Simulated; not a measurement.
Input and command of a calculation (plane waves; scalar-relativistic PAW potentials unless the input names others):

```yaml
crystal:
  lattice:
    - [2.8168799319, 0.0, 0.0]
    - [0.0, 2.8168799319, 0.0]
    - [0.0, 0.0, 3.8880896199]
  atoms:
    - { symbol: Xx, position: [0.0, 0.0, 0.0], spin: 3.28 }
    - { symbol: Pt, position: [0.5, 0.5, 0.5], spin: 0.42 }
basis:
  ecutwfc: 420
kpoints:
  mp_grid: { grid: [16, 16, 12] }
hamiltonian:
  xc: pbe
scf:
  occupations: { method: gaussian, width: 0.1 }
  max_iter: 50
output:
  forces: true
  eigenvalues: true
  stress: true
magnetization:
  spin_polarized: true
relax:
  adjacent_minimum: "off"
  f_tol: 0.01
  max_steps: 30
  cell: { stress_tol: 0.1, fix: [volume] }
```

```bash
dft run input.yaml --threads 1 --pin off --max-ram 2560MiB --backend cpu --events-out ev --progress --plain --runs-dir out
```

Q: What is wrong with this input?

A: The program refuses it, because of an unknown element (crystal.atoms[0].symbol: "Fe" → "Xx"). With the sound run's settings it is accepted.

Abridged log:
```
Error: YAML parse error: error: line 7 column 17: `Xx` is not an element symbol (H … Og, case-exact)
 --> <input>:7:17
  |
5 |     - [0.0, 0.0, 3.8880896199]
6 |   atoms:
7 |     - { symbol: Xx, position: [0.0, 0.0, 0.0], spin: 3.28 }
  |                 ^ `Xx` is not an element symbol (H … Og, case-exact)
8 |     - { symbol: Pt, position: [0.5, 0.5, 0.5], spin: 0.42 }
9 | basis:
  |
```